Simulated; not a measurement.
## Debugging a calculation of Bi₂Te₃

The input below was meant for crystalline Bi₂Te₃, with PBEsol, plane waves and PAW.

```yaml
crystal:
  lattice:
    - [2.2085012539, 1.2750787934, 9.94667]
    - [-2.2085012539, 1.2750787934, 9.94667]
    - [0.0, -2.5501575869, 9.94667]
  atoms:
    - { symbol: Bi, position: [0.812, 0.812, 0.812] }
    - { symbol: Bi, position: [0.402, 0.402, 0.402] }
    - { symbol: Te, position: [0.611, 0.611, 0.611] }
    - { symbol: Te, position: [0.2, 0.2, 0.2] }
    - { symbol: Te, position: [0.0, 0.0, 0.0] }
basis:
  ecutwfc: 420
kpoints:
  mp_grid: { grid: [12, 12, 12] }
hamiltonian:
  xc: pbesol
scf:
  occupations: { method: gaussian, width: 0.1 }
  max_iter: 2
output:
  forces: true
  stress: true
  eigenvalues: true
```

Command:

```bash
dft run input.yaml --threads 1 --pin off --max-ram 2560MiB --backend cpu --events-out ev --progress --plain --runs-dir out
```

The program printed (HF is the Harris–Foulkes energy, dr2 the density residual in eV):

```text
basis.fft_grid_basis auto: the FFT boxes are laid along the combinations [[1, 0, -1], [0, 1, -1], [0, 0, 1]] of the cell's own vectors, 4.417, 4.417 and 10.268 Å long. The dense box has 30×30×72 points. Along the cell's own vectors, as sized, it would have 72×72×72, 5.76 times as many. Of the 6 symmetry operations that the crystal satisfies within crystal.symmetry.tolerance (time reversal apart …
Pseudopotential: Bi, paw, valence charge 15, recommended cutoff 420 eV (normal)
Pseudopotential: Te, paw, valence charge 16, recommended cutoff 420 eV (normal)
Crystal: 5 atoms, lattice volume = 168.060 Å³
Basis set: ecut = 420 eV, 3279 PW (Γ), FFT grids on a1−a3, a2−a3, a3, exchange–correlation on 60×60×144 points (8 copies of the dense FFT grid, shifted against one another)
Bands: 47, of which v1, the nominal top of the filled ones, is band 39 counted from 1 (38 counted from 0)
Symmetry: 6 space group operations
Space group: R3m (ITA 160), of the structure as read, at distance tolerance 5.5e-5 Å
k-points: 189 of 1728 (time reversal used)
PAW frozen core: Bi, regenerated for the run's functional, and the local potential with it (the file was generated under x = pbe(κ = 0.804, μ = 0.2195), c = pbe(β = 0.0667))
PAW frozen core: Te, regenerated for the run's functional, and the local potential with it (the file was generated under x = pbe(κ = 0.804, μ = 0.2195), c = pbe(β = 0.0667))
Initial density: superposition of atomic densities, corrected by the library's trained network
SCF iter   1: HF=-45188.286258 eV  Δρ=2.91e-3  dr2=8.53e-2
SCF iter   2: HF=-45188.279072 eV  Δρ=1.57e-3  dr2=3.41e-2
Error: did not converge after 2 iterations: dr2 = 3.41e-2 (threshold 1.00e-7), under the density mixer `msr1`, which `scf.mixing.algorithm: auto` chose by the deck's other keys (type `scf.mixing.algorithm: msr1` to keep it); raise `scf.max_iter`, which need not help a stalled SCF …
```

Question: Name the fault and the cure.

Answer: The fault is too few SCF iterations allowed. The limit came before the density residual met its threshold. The cure is a higher or no limit.

Mended input, as a difference:

```diff
 scf:
-  max_iter: 2
```

Result of the mended run: a pressure of -0.82 GPa, a largest force of 1.170 eV/Å.

The mended run took 2.1 min on 1 thread of Intel(R) Xeon(R) Platinum 8488C (Sapphire Rapids), with other jobs on the host, peak memory 1.2 GiB.

This form isn't the usual stable structure of the compound.